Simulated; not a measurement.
# How fast does Na move in BP?

Theory: DFT PBE, scalar-relativistic, plane waves, PAW. Run with 420 eV cutoff, 2×2×2 k-mesh, shifted by half a step, Gaussian smearing of 0.02 eV, no spin polarisation.

Host crystal, relaxed:

```xyz
4
Lattice="3.1997 0.0000 0.0000 -1.5999 2.7711 0.0000 0.0000 0.0000 5.3056" Properties=species:S:1:pos:R:3 pbc="T T T"
B     1.5999    0.9237    2.6548
B     0.0000    1.8474    0.0020
P     1.5999    0.9237    4.6404
P     0.0000    1.8474    1.9876
```

In a supercell of 32 host sites with charge +1, interstitial Na hops to an equivalent place, moving 2.65 Å. Climbing-image nudged elastic band at fixed cell; the order of the saddle wasn't checked, and the small cell leaves errors of about a tenth of an eV.

| image | path (Å) | E − E(0) (eV) |
| --- | --- | --- |
| 0 | 0.00 | 0.000 |
| 1 | 0.72 | 1.515 |
| 2 | 1.44 | 3.258 |
| 3 | 2.15 | 1.544 |
| 4 | 2.86 | 0.000 |

Problem. What are the barriers forward and back, and what attempt frequency does the shape suggest?

Solution. Forward 3.26 eV, back 3.26 eV, the ends being level. For a sinusoidal profile E_b sin²(πx/l), with the Na atom alone moving, ν = (1/l)√(E_b/2m) = 9.9×10¹² s⁻¹, within an order of magnitude of the customary 10¹³ s⁻¹; a true prefactor needs the vibrations at the minimum and at the saddle.

Problem. With ν = 10¹³ s⁻¹, give the forward jump rate along this one path, the wait 1/k for that jump, the diffusivity D ≈ l²k and the distance √(Dt) covered in an hour at 300, 600 and 1000 K, taking the host as solid throughout.

Solution. k = ν exp(−E_b/k_BT):
```tsv
T (K)	k (1/s)	wait (s)	D (cm²/s)	√(Dt) in 1 h (nm)
300	1.8×10⁻⁴²	5.5×10⁴¹	1.3×10⁻⁵⁷	2.2×10⁻²⁰
600	4.3×10⁻¹⁵	2.3×10¹⁴	3.0×10⁻³⁰	1.0×10⁻⁶
1000	3.8×10⁻⁴	2637	2.7×10⁻¹⁹	0.31
```

D = l²k holds for six equivalent jumps in three dimensions (z l²k/6) and is a scale otherwise. Long-range transport needs a connected net of such jumps, and traps slow it. D is that of an interstitial already there. An error of 0.1 eV in the barrier changes k by a factor of 48 at 300 K and 3.2 at 1000 K.

Cost: 1 run of about 5.1 core-minutes, on Intel Xeon Platinum 8259CL (Skylake/Cascade Lake) (shared hosts).